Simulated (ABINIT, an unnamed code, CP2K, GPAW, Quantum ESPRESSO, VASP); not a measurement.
## CdS: programs and potentials compared

```
Cd S
1.0
     4.15000    0.00000    0.00000
    -2.07500    3.59401    0.00000
     0.00000    0.00000    6.73700
Cd S
2 2
Direct
  0.66667 0.33333 0.50000
  0.33333 0.66667 0.00000
  0.66667 0.33333 0.87500
  0.33333 0.66667 0.37500
```

Alike in all runs: task single point; functional PBE; k mesh 7 × 7 × 4; occupations fermi-dirac, width 0.05 eV; no spin polarisation; no spin-orbit coupling. Pressure is positive in compression and, in plane waves, holds the error of the finite cutoff, which the unnamed code's Pulay term estimates and takes out.

| program and potentials | plane-wave cutoff (eV) | notes | pressure (GPa) | largest force (eV/Å) |
| --- | --- | --- | --- | --- |
| GPAW, GPAW PAW data sets (gpaw-data 1.2.1) | 600 | 9 valence electrons an atom on average | 1.82 | 0.067 |
| CP2K, POTENTIAL_UZH Cd GTH-PBE-q12, S GTH-PBE-q6; TZVP-MOLOPT-PBE-GTH basis | - | atomic basis; 9 valence electrons an atom on average | 2.63 | 0.071 |
| ABINIT, JTH PAW PBE v2.0 | 599 | 9 valence electrons an atom on average | 2.11 | 0.068 |
| unnamed code, all-electron LAPW, scalar-relativistic | - | - | 2.11 | 0.068 |
| unnamed code, unnamed-code PAW (earlier soft set) | 420 | 13 valence electrons an atom on average; Pulay term of +0.03 GPa included | 2.09 | 0.068 |
| Quantum ESPRESSO, SSSP 1.3 efficiency PBE | 816 | 9 valence electrons an atom on average | 2.15 | 0.068 |
| VASP, PBE PAW files Cd, S, 520 eV | 520 | 9 valence electrons an atom on average | 2.42 | 0.069 |

Force on atom 4 (S), eV/Å:

```csv
program and potentials,x,y,z
"GPAW, GPAW PAW data sets (gpaw-data 1.2.1)",0.000,0.000,0.067
"CP2K, POTENTIAL_UZH Cd GTH-PBE-q12, S GTH-PBE-q6; TZVP-MOLOPT-PBE-GTH basis",0.000,0.000,0.071
"ABINIT, JTH PAW PBE v2.0",0.000,0.000,0.068
"unnamed code, all-electron LAPW, scalar-relativistic",0.000,0.000,0.068
"unnamed code, unnamed-code PAW (earlier soft set)",0.000,0.000,0.068
"Quantum ESPRESSO, SSSP 1.3 efficiency PBE",0.000,0.000,0.068
"VASP, PBE PAW files Cd, S, 520 eV",0.000,0.000,0.069
```

The pressure spans 1.82 (GPAW, GPAW PAW data sets (gpaw-data 1.2.1)) to 2.63 GPa (CP2K, POTENTIAL_UZH Cd GTH-PBE-q12, S GTH-PBE-q6; TZVP-MOLOPT-PBE-GTH basis), with all-electron results at 2.11. Rows in atomic bases carry the error of their basis and grid, which can be large.

Differences between rows come from potentials, basis sets and numerical settings, since the functional is the same but for its coding. Runs on potential files found faulty are left out.

Every row puts the cell under compression, so PBE favours a larger volume than this one, in line with its known tendency to underbind semiconductors. The force on sulfur points along +z, away from the cadmium directly below it. It lengthens the axial Cd-S bond, as expected when c/a lies slightly below the ideal wurtzite ratio while the internal parameter is kept at its ideal value.

The forces hardly distinguish the potentials, whereas the pressure does, since it sums the response of all bonds to a volume change. ABINIT matches the all-electron pressure with 9 valence electrons an atom, so a frozen deeper cadmium shell need not cause a visible error. The VASP excess is unlikely to come from the finite cutoff, which normally lowers the apparent pressure; this suggests the potentials or other settings. For GPAW's low value, the cutoff error has the right sign and may contribute alongside the data sets. Close agreement at this one geometry doesn't establish equal bulk moduli or phonon frequencies.

Wall times with 4 atoms in the input: PBE single point in the unnamed code (2 runs), 4.2 to 26 s each on 1 to 2 threads. They ran on various Arm Neoverse and Intel Xeon processors. Each time covers all that its run computed. The hosts were shared with other jobs. The unnamed code was a development build. Quantum ESPRESSO was version 7.5.
